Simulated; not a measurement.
OH3Br (R3m) from a database of computed structures, relaxed with r2SCAN+rVV10. Space group R3m (No. 160), trigonal; conventional cell a = 5.044 Å, c = 8.612 Å, 12.65 Å³ an atom. H is surrounded by 1 O at 1.01 Å and 1 Br at 2.09 Å; Br is surrounded by 3 H at 2.09 Å; O is surrounded by 3 H at 1.01 Å.

```cif
data_structure
_symmetry_space_group_name_H-M 'P 1'
_symmetry_Int_Tables_number 1
_cell_length_a 4.0890
_cell_length_b 4.0890
_cell_length_c 4.0889
_cell_angle_alpha 103.848
_cell_angle_beta 103.848
_cell_angle_gamma 76.154
_cell_volume 63.24
loop_
_atom_site_label
_atom_site_type_symbol
_atom_site_fract_x
_atom_site_fract_y
_atom_site_fract_z
_atom_site_occupancy
H1 H 0.31454 0.31454 0.35307 1
H2 H 0.64269 0.31454 0.68124 1
H3 H 0.31454 0.64269 0.68124 1
Br1 Br 0.00641 0.00641 0.98935 1
O1 O 0.46324 0.46324 0.53254 1
```

4 runs of the program on this cell differ in the functional (and in the settings that go with it). Levels are in eV from each run's valence top; v1 is the last filled band, c1 the first empty one.

Run A, mean stress 0.0 GPa (compression positive):
```tsv
point	v4	v3	v2	v1	c1	c2
Γ	-5.28	-0.54	-0.54	0.00	7.22	10.82
T	-5.54	-1.74	-1.44	-1.44	9.67	11.62
H₂	-5.62	-1.51	-1.31	-1.02	9.91	10.55
L	-5.40	-2.20	-0.71	-0.20	9.87	11.99
S₀	-5.64	-1.39	-1.17	-0.38	9.20	10.37
F	-5.67	-1.35	-1.10	-0.39	8.82	10.33
```

Run B, mean stress +0.7 GPa (compression positive):
```tsv
point	v4	v3	v2	v1	c1	c2
Γ	-4.91	-0.54	-0.54	0.00	5.67	9.27
T	-5.17	-1.66	-1.40	-1.40	8.09	9.96
H₂	-5.26	-1.45	-1.27	-0.98	8.27	8.98
L	-5.03	-2.12	-0.70	-0.19	8.30	10.30
S₀	-5.27	-1.33	-1.12	-0.37	7.60	8.80
F	-5.30	-1.28	-1.07	-0.38	7.23	8.77
```

Run C, mean stress +0.2 GPa (compression positive):
```tsv
point	v4	v3	v2	v1	c1	c2
Γ	-4.03	-0.55	-0.55	0.00	4.06	7.72
T	-4.34	-1.59	-1.39	-1.39	6.53	8.30
H₂	-4.43	-1.43	-1.25	-0.94	6.70	7.41
L	-4.15	-2.10	-0.71	-0.20	6.66	8.59
S₀	-4.44	-1.30	-1.09	-0.37	6.09	7.22
F	-4.47	-1.22	-1.06	-0.37	5.72	7.20
```

Run D, mean stress -0.5 GPa (compression positive):
```tsv
point	v4	v3	v2	v1	c1	c2
Γ	-5.07	-0.53	-0.53	0.00	6.69	10.33
T	-5.33	-1.71	-1.43	-1.43	9.10	11.09
H₂	-5.42	-1.49	-1.29	-1.00	9.37	9.99
L	-5.19	-2.17	-0.70	-0.20	9.36	11.44
S₀	-5.44	-1.37	-1.15	-0.37	8.66	9.88
F	-5.47	-1.32	-1.08	-0.38	8.27	9.84
```

Question: Match the runs to LDA, HSE06, DDH-PBE0, r2SCAN0.

Answer: A is DDH-PBE0, B is HSE06, C is LDA, D is r2SCAN0. In order of the gap: LDA 4.06, HSE06 5.67, r2SCAN0 6.69, DDH-PBE0 7.22 eV.

(Simulation; spin polarisation is off.)

The runs are scalar-relativistic, without spin-orbit coupling.

The program warns that its thresholds are loose for a hybrid's stress.

The meshes of the hybrids are coarse, so their gaps aren't converged to the digits shown.

Cost: 8 timed runs behind this (inputs of 5 atoms) needed 2.9 to 63 s of wall time each (median 28 s), on 4 threads of Arm Neoverse V1. Of these: LDA single point, 2.9 s; PBE band structure, 3.2 s; HSE06 single point, 31 s; r2SCAN0 single point, 44 s; r2SCAN+rVV10 relaxation, 63 s. Launch command: `dft run input.yaml --threads 4 --pin off --max-ram 5529MiB --backend cpu --events-out ev --progress --plain --runs-dir out`. The times give a sense of scale, and aren't a controlled comparison. The hosts were shared with other jobs. The program was a development build.
